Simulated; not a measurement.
# CsI: levels along high-symmetry lines

```yaml
crystal:
  lattice:
    - [0.00000, 3.90508, 3.90508]
    - [3.90508, 0.00000, 3.90508]
    - [3.90508, 3.90508, 0.00000]
  atoms:
    - { symbol: Cs, position: [0.00000, 0.00000, 0.00000] }
    - { symbol: I, position: [0.50000, 0.50000, 0.50000] }
```

Atom numbers follow the list: Cs1, I2.

The cell is the one relaxed in the Materials Project (mp-614603), not relaxed further here; entries there can be hypothetical.

No spin–orbit coupling, which matters for the heavy atoms here.

Computed with an electronic-structure code, DFT, PBE, all-electron LAPW, scalar-relativistic.

Sampling and basis: a Γ-centred 6×6×6 k mesh, Fermi–Dirac smearing of 0.03 eV, basis error target 0.5 meV/atom, no spin polarisation.

Points in fractions of the reciprocal vectors of this cell: Γ (0, 0, 0), X (0.5, 0, 0.5), U (0.625, 0.25, 0.625), K (0.375, 0.375, 0.75), L (0.5, 0.5, 0.5), W (0.5, 0.25, 0.75). The path joins them by straight lines in the order Γ–X–U–K–Γ–L–W–X; legs that retrace an earlier one aren't tabulated. Energies are in eV from the top of the valence band.

**Question.** Is there a gap, and where are the band edges?

**Answer.** 3.90 eV, direct at Γ.

**Question.** List the levels between -5 and 5 eV at the symmetry points.

**Answer.** 
Γ: 0.00 (×3), 3.90
X: -0.29, -0.10 (×2), 4.49
U: -0.37, -0.26, -0.21
K: -0.37, -0.26, -0.21
L: -0.76, -0.32 (×2)
W: -0.41, -0.22 (×2)

Time and hardware: the run behind this (2 atoms in its input) needed 11 s of wall time on one thread (processor not recorded). The program was a development build.
